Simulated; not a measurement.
**Stationary points along a deformation path in CsCl**

Method: DFT LDA, scalar-relativistic, plane waves, PAW. Settings: plane waves to 420 eV, k-mesh 6×6×6 (Γ-centred), Gaussian smearing 0.05 eV. No spin polarisation. Energies are free energies at this smearing, counted from the undisturbed cell; pressure is positive in compression.

The starting cell (as given, not relaxed at this level; it stands at -1.7 GPa; this rock-salt form isn't the usual structure):

```
CELL_PARAMETERS angstrom
0.00000 3.51000 3.51000
3.51000 0.00000 3.51000
3.51000 3.51000 0.00000
ATOMIC_POSITIONS crystal
Cs 0.00000 0.00000 0.00000
Cl 0.50000 0.50000 0.50000
```

At fixed volume and fractional coordinates, lengths along (0.577, 0.577, 0.577) are scaled against those across it; ρ is that ratio over its starting value. V = 43.244 Å³/atom. Δσ is the stress along the axis less the mean stress across it (compression positive).

```
    ρ  ΔE (meV/atom)  Δσ (GPa) space group
0.500          121.0      0.00        Pm-3m
0.600          105.1      1.01         R-3m
0.710           64.7      1.53         R-3m
0.850           18.7      1.15         R-3m
0.930            4.1      0.61         R-3m
1.000            0.0      0.00        Fm-3m
1.080            5.6     -0.84         R-3m
1.200           35.3     -2.38         R-3m
1.410          150.9     -5.82         R-3m
1.700          437.5    -11.48         R-3m
2.000          858.9    -17.43         R-3m
```

**Question.** How does the stress give the slope of the energy, and where is the energy stationary?

**Answer.** Along the path d ln(length) is 2/3 d ln ρ on the axis and −1/3 d ln ρ across it, so dE/d ln ρ = −(2/3) V Δσ: the energy falls with ρ where Δσ is positive. Δσ vanishes or changes sign at ρ = 0.500 (Pm-3m, an end of the scan), at 121.0 meV/atom; at ρ = 1.000 (Fm-3m), a minimum at 0.0 meV/atom. Pairs of stationary points between two samples would go unseen, and could change a minimum read from distant neighbours into a maximum. At ρ = 0.500, 1.000 the cell is cubic, where symmetry alone makes the stress isotropic and the slope zero.

**Question.** Which shear constant sets the curvature at ρ = 1?

**Answer.** For a cubic crystal E/V = (2/3) C (ln ρ)² with C = C44, so Δσ = −2C ln ρ. The parabola of Δσ against ln ρ through ρ = 0.930, 1 and 1.080 gives C ≈ 4.8 GPa with the ions clamped, rough because the steps are large. It is the stress–strain coefficient at this cell's pressure of -1.7 GPa, not the zero-pressure constant.

Timing: 11 of the runs behind this (LDA single point; inputs of 2 atoms) took 1.4 to 2.7 s of wall time each (median 2.2 s), on one thread of Arm Neoverse N1 or Arm Neoverse V2. Launch command: `dft run input.yaml --threads 1 --pin off --max-ram 2560MiB --backend cpu --events-out ev --progress --plain --runs-dir out`. The hosts were shared, and the program was a development build.
